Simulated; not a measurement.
A crystal relaxed with r2SCAN has space group I-42m (No. 121) and a = 5.170 Å, c = 10.368 Å.

```csv
atom,site,x,y,z
Si,4d,0.5000,0.0000,0.2500
Si,2b,0.5000,0.5000,0.0000
Xx,2a,0.0000,0.0000,0.0000
P,8i,0.2588,0.2588,0.3814
```

The r2SCAN gap is indirect, 0.44 eV (Γ to M), below the direct gap of 0.63 eV at Γ. PBE gives an indirect gap of 0.31 eV, from Γ to Γ–M (0.70 of the way from Γ); the least direct gap is 0.52 eV at Γ. LDA gives an indirect gap of 0.27 eV, from Γ to Γ–M (0.71 of the way from Γ); the least direct gap is 0.48 eV at Γ. Meshes: r2SCAN 8×8×8, PBE 8×8×8, LDA 8×8×8.

Question: Which element is Xx?
A. Ni
B. Pd
C. Pt

Answer: A. Xx is Ni: NiSi₃P₄ (I-42m) from a database of computed structures. Around Si lie 4 P at 2.28 Å; around Si lie 4 P at 2.26 Å; around Ni lie 4 P at 2.15 Å; around P lie 1 Ni at 2.15 Å and 3 Si at 2.26–2.28 Å.

(Simulation; spin polarisation is off.)

Where an edge lies off the special points, it is a point of the mesh or the k point where a search put PBE's edge or least direct gap, reused for the other functionals, whose own edges may lie a little apart; PBE's own value is read along its path and can be a few hundredths of an eV high.

Wall time of the runs with 8 atoms in the input: LDA single point, 19 s; PBE band structure, 40 s; r2SCAN single point, 63 s; PBE relaxation, 1.7 min; r2SCAN relaxation, 2.2 min. They ran on 4 threads of Intel Xeon at 2.5 GHz (Skylake/Cascade Lake). Each time covers all that its run computed. The hosts were shared, so the times are rough. The program was a development build.
